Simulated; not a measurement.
# Two inputs for K3CoN6O12

This input was run with an electronic-structure code:

```yaml
crystal:
  lattice:
    - [0.0, 5.23, 5.23]
    - [5.23, 0.0, 5.23]
    - [5.23, 5.23, 0.0]
  atoms:
    - { symbol: K, position: [0.25, 0.25, 0.25] }
    - { symbol: K, position: [0.75, 0.75, 0.75] }
    - { symbol: K, position: [0.5, 0.5, 0.5] }
    - { symbol: Co, position: [0.0, 0.0, 0.0], spin: 4.0 }
    - { symbol: "N", position: [0.814016677, 0.185983323, 0.185983323] }
    - { symbol: "N", position: [0.185983323, 0.814016677, 0.814016677] }
    - { symbol: "N", position: [0.185983323, 0.814016677, 0.185983323] }
    - { symbol: "N", position: [0.814016677, 0.185983323, 0.814016677] }
    - { symbol: "N", position: [0.185983323, 0.185983323, 0.814016677] }
    - { symbol: "N", position: [0.814016677, 0.814016677, 0.185983323] }
    - { symbol: O, position: [0.3485743487, 0.8573820969, 0.1426179031] }
    - { symbol: O, position: [0.8573820969, 0.3485743487, 0.6514256513] }
    - { symbol: O, position: [0.6514256513, 0.1426179031, 0.8573820969] }
    - { symbol: O, position: [0.1426179031, 0.6514256513, 0.3485743487] }
    - { symbol: O, position: [0.1426179031, 0.3485743487, 0.8573820969] }
    - { symbol: O, position: [0.6514256513, 0.8573820969, 0.3485743487] }
    - { symbol: O, position: [0.8573820969, 0.6514256513, 0.1426179031] }
    - { symbol: O, position: [0.3485743487, 0.1426179031, 0.6514256513] }
    - { symbol: O, position: [0.8573820969, 0.1426179031, 0.3485743487] }
    - { symbol: O, position: [0.3485743487, 0.6514256513, 0.8573820969] }
    - { symbol: O, position: [0.1426179031, 0.8573820969, 0.6514256513] }
    - { symbol: O, position: [0.6514256513, 0.3485743487, 0.1426179031] }
magnetization:
  spin_polarized: true
kpoints:
  mp_grid: { grid: [4, 4, 4] }
scf:
  occupations: { method: fermi_dirac, width: 0.02 }
hamiltonian:
  xc: pbe
  pseudopotentials: { kind: paw }
  hubbard: { sites: [{ species: Co, l: d, u_eff: 5.0 }], double_counting: fll }
output:
  forces: true
  stress: true
  populations: true
  efg:
    quadrupole_moments_barn: { K: 0.0603, Co: 0.42, "N": 0.02044, O: -0.02558 }
    contact_densities: true
```

```sh
dft run input.yaml --threads 1 --pin off --max-ram 3072MiB --backend cpu --events-out ev --progress --plain --runs-dir out
```

It converged. Of its output the block on the nuclei alone is shown, without the SCF iterations, energies, forces and stress (one atom of each set):

```
--- PAW observables at the nuclei: V_zz in 10²¹ V/m², potentials from the cell's mean, atoms counted from 1 ---
  atom   1  K  V_zz =    -0.000000   η = 0.0000   by run symmetry: forbidden   C_q = -0.0000 MHz
            electrostatic potential = -2063.858426 V   contact ρ = 34766.059386 e/Å³   contact ρ_s (e/Å³): all electrons -0.000000, valence -0.000000
  atom   3  K  V_zz =    -0.000000   η = 0.0000   by run symmetry: forbidden   C_q = -0.0000 MHz
            electrostatic potential = -2065.181360 V   contact ρ = 34767.017959 e/Å³   contact ρ_s (e/Å³): all electrons +0.000000, valence +0.000000
  atom   4  Co V_zz =    -0.000000   η = 0.0000   by run symmetry: forbidden   C_q = -0.0000 MHz
            electrostatic potential = -3378.541875 V   contact ρ = 114691.011873 e/Å³   contact ρ_s (e/Å³): all electrons -0.000007, valence -0.000013
  atom   5  N  V_zz =    -7.486563   η = 0.1895   by run symmetry: allowed   C_q = -3.7001 MHz
            electrostatic potential = -505.587539 V   contact ρ = 1415.999593 e/Å³   contact ρ_s (e/Å³): all electrons +0.000001, valence +0.000001
  atom  11  O  V_zz =   -20.278247   η = 0.6085   by run symmetry: allowed   C_q = +12.5425 MHz
            electrostatic potential = -617.911554 V   contact ρ = 2160.057488 e/Å³   contact ρ_s (e/Å³): all electrons +0.000001, valence +0.000001
```

Q: Can these gradients be trusted, and how do they compare with a run on standard settings?

A: As results of these settings, within the limits told below. Against the standard input the change is `hamiltonian.hubbard`: not typed → {sites: [{species: Co, l: d, u_eff: 5.0}], double_counting: fll}. A site carries the number of its first atom; V_zz in 10²¹ V/m².

```csv
site,V_zz standard,η standard,V_zz here,η here
N,-7.01,0.15,-7.49,0.19
O,-19.98,0.66,-20.3,0.61
```

The largest change of V_zz is on N, from -7.01 to -7.49. In per cent, |V_zz| changes by +7 on N, +1 on O (all sites that start above 0.5). Sites without a gradient aren't listed. At these positions, which the reference run relaxed to, the changed run has forces up to 0.3 eV/Å, so its atoms aren't at their own equilibrium.

On the reference run: The start moments die out, and the run ends without spin.

Time and hardware: two timed runs behind this (inputs of 22 atoms) took 4.8 min of wall time each, on one thread of Intel Xeon Platinum 8488C (Sapphire Rapids). The hosts were shared with other jobs. The program was a development build.
